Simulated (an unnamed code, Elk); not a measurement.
**CsBr: strain and displacement**

```xyz
2
Lattice="4.2860 0.0000 0.0000 0.0000 4.2860 0.0000 0.0000 0.0000 4.2860" Properties=species:S:1:pos:R:3 pbc="T T T"
Cs    0.0000    0.0000    0.0000
Br    2.1430    2.1430    2.1430
```

Atom numbers follow the list: Cs1, Br2.

The cell is COD entry 9008788, as deposited and not checked against the literature; nothing was relaxed. It is an old determination, and later ones may differ.

Spin–orbit coupling is left out, though it moves levels of the heavy atoms by tenths of an eV or more.

Computed with DFT, PBE, all-electron APW+lo, Dirac cores, scalar-relativistic bands in Elk 11.2.3 with local patches.

The runs use a Γ-centred 6×6×6 k mesh, Fermi–Dirac smearing of 0.0272 eV, R·Kmax = 8 on the mean sphere radius, lmax = 10, no spin polarisation; local orbitals for empty d or f shells were added to the species files; the unnamed code's LAPW agrees with Elk's plain run of this crystal within 0.15 eV in the gap (where the two part, Elk's levels and gaps are left out).

x, y and z are the Cartesian axes of the cell as listed; fractional coordinates follow a strain, and an engineering shear is twice the off-diagonal strain component.

Vzz stands for the principal value of largest size of the field-gradient tensor, whatever its axis.

Spin–orbit coupling is left out, which moves gradients at and beside heavy atoms by some per cent and at worst by a factor of two.

Problem. With this change (z strained by -4 % at fixed volume), what becomes of the field gradients and gap?

Solution. Vzz in 10²¹ V/m²: Cs1 0 → 2.74 (η = 0.00), Br2 0 → -2.31 (η = 0.00); gap on the k mesh 4.54 → 4.33 eV.

Wall-clock times with 2 atoms in the input: unnamed code, 17 s on one thread of Arm Neoverse V2. The hosts were shared with other jobs. The unnamed code was a development build.
